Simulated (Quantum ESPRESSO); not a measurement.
SiC (Moissanite 3C) in Quantum ESPRESSO: the effect of functional

SiC (Moissanite 3C):

```xyz
2
Lattice="0.0000 2.1790 2.1790 2.1790 0.0000 2.1790 2.1790 2.1790 0.0000" Properties=species:S:1:pos:R:3 pbc="T T T"
Si    0.0000    0.0000    0.0000
C     3.2685    3.2685    3.2685
```

Alike in all runs:

```yaml
Program: Quantum ESPRESSO 7.5
Task: dielectric tensor
Cutoff: 612 eV
Density_cutoff: 4898 eV
k_mesh: 8 × 8 × 8, shifted
Occupations: fermi-dirac, width 0.05 eV
Spin: no spin polarisation
```

```csv
functional,potentials or basis,pressure (GPa),dielectric constant (mean)
LDA,GBRV 1.5 LDA,-4.5,6.97
PBE,GBRV 1.5 PBE,3.0,6.94
PBEsol,GBRV 1.5 PBEsol,?,?
WC,GBRV 1.5 PBE,1.0,7.05
BLYP,GBRV 1.5 PBE,8.8,6.67
AM05,GBRV 1.5 PBE,0.5,7.09
```

Task: What does the run with functional PBEsol give?

Result: Pressure -0.2 GPa; dielectric constant 7.04 mean.

Caveats: the cell is more than 3 GPa from zero pressure, which shifts response properties (some runs); the potentials were made for another functional, which shifts forces and pressure (some runs).

Cost: 6 timed runs behind this (inputs of 2 atoms) took 40 to 44 s of wall time each (median 42 s), on one thread of Arm Neoverse V1. The hosts were shared with other jobs, which can slow a run.
